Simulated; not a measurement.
# HBr: a listed cell, distorted in several ways, part 2 of 2

A set of self-consistent runs on HBr under further strains and shifts, swapped elements, distortions that keep the symmetry, other functionals, to map its energy surface near the listed cell.

DFT PBE, scalar-relativistic, plane waves, PAW. The steps go on from the part before.

## (6) One element swapped, cell strained: Br → Cl, first probe

Against the listed cell: Cl takes all sites of Br, and lengths are scaled by 0.928 as a first guess of the size; strain xx, yy, zz, yz, xz, xy = -2.3, +5.3, -5.1, +0.0, +0.0, +0.0 %; atoms moved by 0.25 Å root mean square, at most 0.33 Å.

File input.yaml:

```yaml
crystal:
  lattice:
    - [2.7757360514, -2.6591041356, 0.0]
    - [2.7757360514, 2.6591041356, 0.0]
    - [0.0, 0.0, 4.9459032159]
  atoms:
    - { symbol: H, position: [0.8646376145, 0.1353623855, 0.8271281171] }
    - { symbol: H, position: [0.1353623855, 0.8646376145, 0.3271281171] }
    - { symbol: Cl, position: [0.7276330711, 0.2723669289, -0.0061281171] }
    - { symbol: Cl, position: [0.2723669289, 0.7276330711, 0.4938718829] }
basis:
  ecutwfc: 420
kpoints:
  mp_grid: { grid: [6, 6, 4] }
hamiltonian:
  xc: pbe
scf:
  occupations: { method: gaussian, width: 0.1 }
output:
  forces: true
  stress: true
  eigenvalues: true
```

Launch:

```console
dft run input.yaml --threads 1 --pin off --max-ram 1331MiB --backend cpu --events-out ev --progress --plain --runs-dir out
```

Standard output (excerpt; [...] marks lines left out):

```text
Warning: RAYON_NUM_THREADS=1 ignored (pool sized by the plan → 1); use --threads N
[...]
Pseudopotentials: kind: paw
Pseudopotential: H, paw, valence charge 1, recommended cutoff 420 eV (normal), H.paw
Pseudopotential: Cl, paw, valence charge 7, recommended cutoff 420 eV (normal), Cl.paw
Functional definition: PBE
[...]
Crystal: 4 atoms, lattice volume = 73.011 Å³
Basis set: ecut = 420 eV, 1441 PW (Γ), exchange–correlation on 54×54×72 points (8 copies of the dense FFT grid, shifted against one another)
Bands: 12, of which v1, the nominal top of the filled ones, is band 8 counted from 1 (7 counted from 0)
Symmetry: 4 space group operations
Space group: Cmc21 (ITA 36), of the structure as read, at distance tolerance 4.2e-5 Å
k-points: 39 of 144 (time reversal used)
[...]
SCF iter   1: F=—  HF=-2190.980617 eV  |F-HF|=—  |Δ(HF+E_count)|=         —  Δρ=2.35e-3  dr2=1.31e-3  ethr=1.77e-3  ⟨swp⟩=5.7  Hψ=3234  notcnv=0
[...]
SCF iter   6: F=-2190.974222 eV  HF=-2190.974222 eV  |F-HF|=3.98e-10  |Δ(HF+E_count)|=   9.66e-8  Δρ=3.80e-6  dr2=7.75e-9  ethr=6.25e-10  ⟨swp⟩=6.0  Hψ=2585  notcnv=0
[...]
SCF converged after 6 iterations
Free energy (F): -2190.974222 eV
[...]
E sigma→0 (E₀):  -2190.974222 eV
Fermi energy:    2.097271 eV
[...]
--- Forces (eV/Å), atoms counted from 1 ---
  atom   1  H     -0.00000000    -6.55313519    -7.42047849
  atom   2  H     -0.00000000     6.55313519    -7.42047849
  atom   3  Cl     0.00000000     6.46322666     7.42046510
  atom   4  Cl     0.00000000    -6.46322666     7.42046510
[...]
--- Stress (GPa, compression-positive) ---
        1.674873       0.000000       0.000000
        0.000000      22.234560       0.000000
        0.000000       0.000000      28.697124
  P = ⅓ Tr σ = 17.5355 GPa (175.355 kbar)
--- Band table (eV; the first three rows and the last of 39) ---
  k-point 0: bands = ["-16.1825", "-15.6059", "-6.1903", "-5.7427", "-1.8151", "-1.7106", "-1.5574", "-1.0504", "5.2449", "6.6107", "8.1891", "8.2223"]
[...]
```

Wall time 4.4 s (1 thread of an Arm CPU, shared host); peak memory 0.31 GiB.

## (7) Substitution of an element, cell strained: Br → Cl

input.yaml, as its differences from that of step 6:

```diff
@@ -13,3 +13,3 @@
 kpoints:
-  mp_grid: { grid: [6, 6, 4] }
+  mp_grid: { grid: [6, 6, 6] }
 hamiltonian:
@@ -17,3 +17,3 @@
 scf:
-  occupations: { method: gaussian, width: 0.1 }
+  occupations: { method: gaussian, width: 0.02 }
 output:
@@ -22 +22,2 @@
   eigenvalues: true
+  populations: true
```

Launch:

```console
dft run input.yaml --threads 1 --pin off --max-ram 1331MiB --backend cpu --events-out ev --progress --plain --runs-dir out
```

Standard output (excerpt; [...] marks lines left out):

```text
Warning: RAYON_NUM_THREADS=1 ignored (pool sized by the plan → 1); use --threads N
[...]
[... 4 set-up lines as earlier in the session ...]
[...]
Crystal: 4 atoms, lattice volume = 73.011 Å³
Basis set: ecut = 420 eV, 1441 PW (Γ), exchange–correlation on 54×54×72 points (8 copies of the dense FFT grid, shifted against one another)
Bands: 12, of which v1, the nominal top of the filled ones, is band 8 counted from 1 (7 counted from 0)
[... 2 set-up lines as earlier in the session ...]
k-points: 52 of 216 (time reversal used)
[...]
SCF iter   1: F=—  HF=-2190.980620 eV  |F-HF|=—  |Δ(HF+E_count)|=         —  Δρ=2.34e-3  dr2=1.28e-3  ethr=1.77e-3  ⟨swp⟩=6.7  Hψ=4648  notcnv=0
[...]
SCF converged after 6 iterations
Free energy (F): -2190.974202 eV
[...]
E sigma→0 (E₀):  -2190.974202 eV
Fermi energy:    2.097270 eV
[...]
--- Forces (eV/Å), atoms counted from 1 ---
  atom   1  H     -0.00000000    -6.55315969    -7.42049237
  atom   2  H     -0.00000000     6.55315969    -7.42049237
  atom   3  Cl     0.00000000     6.46324426     7.42047842
  atom   4  Cl     0.00000000    -6.46324426     7.42047842
[...]
--- Stress (GPa, compression-positive) ---
        1.674829       0.000000       0.000000
        0.000000      22.234618       0.000000
        0.000000       0.000000      28.697459
  P = ⅓ Tr σ = 17.5356 GPa (175.356 kbar)
--- Band table (eV; the first three rows and the last of 52) ---
  k-point 0: bands = ["-16.1825", "-15.6059", "-6.1903", "-5.7427", "-1.8151", "-1.7106", "-1.5574", "-1.0504", "5.2449", "6.6107", "8.1891", "8.2223"]
[...]
--- Löwdin populations: 4 sites ---
  site symbol       q [e]
     0      H      0.7084
     1      H      0.7084
     2     Cl      7.1773
     3     Cl      7.1773
  spilling = 0.014292 (of n_electrons = 16.000000)
```

Run time: 7.2 s. Hardware: 1 thread of an Arm CPU, shared host; peak memory 0.32 GiB.

Per atom:

```csv
atom,Löwdin electrons
H1,0.71
H2,0.71
Cl3,7.18
Cl4,7.18
```

The Löwdin counts miss 0.23 of the 16 electrons, which the atomic orbitals do not span, so they are no charges.

## (8) A change within the space group

The change: strain xx, yy, zz, yz, xz, xy = +1.1, -1.3, +2.2, +0.0, +0.0, +0.0 %; atoms moved by 0.03 Å root mean square, at most 0.04 Å.

File input.yaml:

```yaml
crystal:
  lattice:
    - [3.0946086, -2.6833888, 0.0]
    - [3.0946086, 2.6833888, 0.0]
    - [0.0, 0.0, 5.73616064]
  atoms:
    - { symbol: H, position: [0.9177817684, 0.0822182316, 0.8229398571] }
    - { symbol: H, position: [0.0822182316, 0.9177817684, 0.3229398571] }
    - { symbol: Br, position: [0.7508401518, 0.2491598482, -0.0019398571] }
    - { symbol: Br, position: [0.2491598482, 0.7508401518, 0.4980601429] }
basis:
  ecutwfc: 420
kpoints:
  mp_grid: { grid: [6, 6, 4] }
hamiltonian:
  xc: pbe
scf:
  occupations: { method: gaussian, width: 0.02 }
output:
  forces: true
  stress: true
  eigenvalues: true
```

Launch:

```console
dft run input.yaml --threads 1 --pin off --max-ram 1331MiB --backend cpu --events-out ev --progress --plain --runs-dir out
```

Standard output (excerpt; [...] marks lines left out):

```text
Warning: RAYON_NUM_THREADS=1 ignored (pool sized by the plan → 1); use --threads N
[...]
[... 4 set-up lines as earlier in the session ...]
[...]
Crystal: 4 atoms, lattice volume = 95.267 Å³
Basis set: ecut = 420 eV, 1849 PW (Γ), exchange–correlation on 60×60×80 points (8 copies of the dense FFT grid, shifted against one another)
Bands: 12, of which v1, the nominal top of the filled ones, is band 8 counted from 1 (7 counted from 0)
[... 1 set-up line as earlier in the session ...]
Space group: Cmc21 (ITA 36), of the structure as read, at distance tolerance 4.6e-5 Å
k-points: 39 of 144 (time reversal used)
[...]
SCF iter   1: F=—  HF=-5598.781180 eV  |F-HF|=—  |Δ(HF+E_count)|=         —  Δρ=1.05e-3  dr2=4.51e-4  ethr=1.77e-3  ⟨swp⟩=7.6  Hψ=3664  notcnv=0
[...]
SCF iter   6: F=-5598.781963 eV  HF=-5598.781963 eV  |F-HF|=1.16e-9  |Δ(HF+E_count)|=   1.14e-8  Δρ=1.30e-6  dr2=8.15e-10  ethr=8.40e-11  ⟨swp⟩=2.9  Hψ=1870  notcnv=0
[...]
SCF converged after 6 iterations
Free energy (F): -5598.781963 eV
[...]
E sigma→0 (E₀):  -5598.781963 eV
Fermi energy:    1.706653 eV
[...]
--- Forces (eV/Å), atoms counted from 1 ---
  atom   1  H      0.00000000    -1.92766576    -2.13548983
  atom   2  H      0.00000000     1.92766576    -2.13548983
  atom   3  Br    -0.00000000     1.95238561     2.13549140
  atom   4  Br     0.00000000    -1.95238561     2.13549140
[...]
--- Stress (GPa, compression-positive) ---
        0.936192       0.000000      -0.000000
        0.000000       6.632633       0.000000
       -0.000000       0.000000       7.874857
  P = ⅓ Tr σ = 5.1479 GPa (51.479 kbar)
--- Band table (eV; the first three rows and the last of 39) ---
  k-point 0: bands = ["-15.1021", "-14.6100", "-5.7100", "-4.9036", "-1.3508", "-1.1889", "-1.1680", "-0.7433", "4.1566", "5.7414", "6.4434", "7.6342"]
[...]
```

It took 5.8 s on 1 thread of an Arm CPU, shared host; peak memory 0.33 GiB.

## (9) Functional and cell changed: r2SCAN

The change: strain xx, yy, zz, yz, xz, xy = +1.2, +1.2, +1.2, +0.0, +0.0, +0.0 %.

File input.yaml:

```yaml
crystal:
  lattice:
    - [3.0981582, -2.7539184, 0.0]
    - [3.0981582, 2.7539184, 0.0]
    - [0.0, 0.0, 5.68400658]
  atoms:
    - { symbol: H, position: [0.925, 0.075, 0.821] }
    - { symbol: H, position: [0.075, 0.925, 0.321] }
    - { symbol: Br, position: [0.75, 0.25, 0.0] }
    - { symbol: Br, position: [0.25, 0.75, 0.5] }
basis:
  ecutwfc: 500
kpoints:
  mp_grid: { grid: [6, 6, 4] }
hamiltonian:
  xc: r2scan
scf:
  occupations: { method: gaussian, width: 0.02 }
output:
  forces: true
  stress: true
  eigenvalues: true
```

Launch:

```console
dft run input.yaml --threads 1 --pin off --max-ram 1331MiB --backend cpu --events-out ev --progress --plain --runs-dir out
```

Standard output (excerpt; [...] marks lines left out):

```text
Warning: RAYON_NUM_THREADS=1 ignored (pool sized by the plan → 1); use --threads N
[...]
[... 1 set-up line as earlier in the session ...]
Pseudopotential: H, paw, valence charge 1, recommended cutoff 500 eV (meta_gga), H.paw
Pseudopotential: Br, paw, valence charge 7, recommended cutoff 500 eV (meta_gga), Br.paw
Functional definition: r2SCAN
[...]
Crystal: 4 atoms, lattice volume = 96.993 Å³
Basis set: ecut = 500 eV, 2461 PW (Γ), exchange–correlation on 128×128×180 points (64 copies of the dense FFT grid, shifted against one another)
Bands: 12, of which v1, the nominal top of the filled ones, is band 8 counted from 1 (7 counted from 0)
[... 2 set-up lines as earlier in the session ...]
k-points: 39 of 144 (time reversal used)
[...]
SCF iter   1: F=—  HF=-5618.688606 eV  |F-HF|=—  |Δ(HF+E_count)|=         —  Δρ=2.13e-3  dr2=4.02e-3  dr2_τ=2.97e-2  ethr=1.77e-3  ⟨swp⟩=7.6  Hψ=3653  notcnv=0
[...]
SCF iter   6: F=-5618.659145 eV  HF=-5618.659145 eV  |F-HF|=6.35e-10  |Δ(HF+E_count)|=   4.70e-8  Δρ=1.00e-6  dr2=5.89e-10  dr2_τ=7.15e-11  ethr=1.17e-10  ⟨swp⟩=3.0  Hψ=1974  notcnv=0
[...]
SCF converged after 6 iterations
Free energy (F): -5618.659145 eV
[...]
E sigma→0 (E₀):  -5618.659145 eV
Fermi energy:    1.398618 eV
[...]
--- Forces (eV/Å), atoms counted from 1 ---
  atom   1  H      0.00000000    -0.61644254    -0.63647323
  atom   2  H      0.00000000     0.61644254    -0.63647323
  atom   3  Br     0.00000000     0.63214116     0.63647116
  atom   4  Br     0.00000000    -0.63214116     0.63647116
[...]
--- Stress (GPa, compression-positive) ---
        0.106529       0.000000      -0.000000
        0.000000       1.928647       0.000000
       -0.000000       0.000000       2.058718
  P = ⅓ Tr σ = 1.3646 GPa (13.646 kbar)
--- Band table (eV; the first three rows and the last of 39) ---
  k-point 0: bands = ["-15.9302", "-15.4102", "-6.1414", "-5.4038", "-1.8892", "-1.7481", "-1.6914", "-1.2636", "4.0608", "5.5050", "6.2790", "7.6123"]
[...]
```

It took 15 s on 1 thread of an Arm CPU, shared host; peak memory 0.52 GiB.

## (10) Results

The summary covers parts 1 to 2.

```
step                                                case  energy (meV/atom)  pressure (GPa)  largest force (eV/Å)  gap on the mesh (eV)
   2     another functional, on a distorted cell: PBEsol                n/a             4.4                  2.55                  4.86
   3                a distortion that keeps the symmetry               +0.0            -5.7                  2.33                  3.24
   4                a distortion that keeps the symmetry             -177.3             4.4                  2.75                  5.01
   5                     a change within the space group             -158.6             5.7                  3.05                  4.94
   7  substitution of an element, cell strained: Br → Cl                n/a            17.5                  9.90                  6.30
   8                     a change within the space group             -167.9             5.1                  2.89                  4.90
   9                 functional and cell changed: r2SCAN                n/a             1.4                  0.90                  5.32
```

Energies are counted from step 3, with the smearing taken to zero. Other atoms or functionals have another zero of energy (n/a). 

In words: Among the distorted cells of the listed formula and level the gap runs from 3.24 eV to 5.01 eV.

The gaps are Kohn-Sham values of a semilocal functional, not quasiparticle or optical gaps. Such gaps usually fall short of the measured ones.
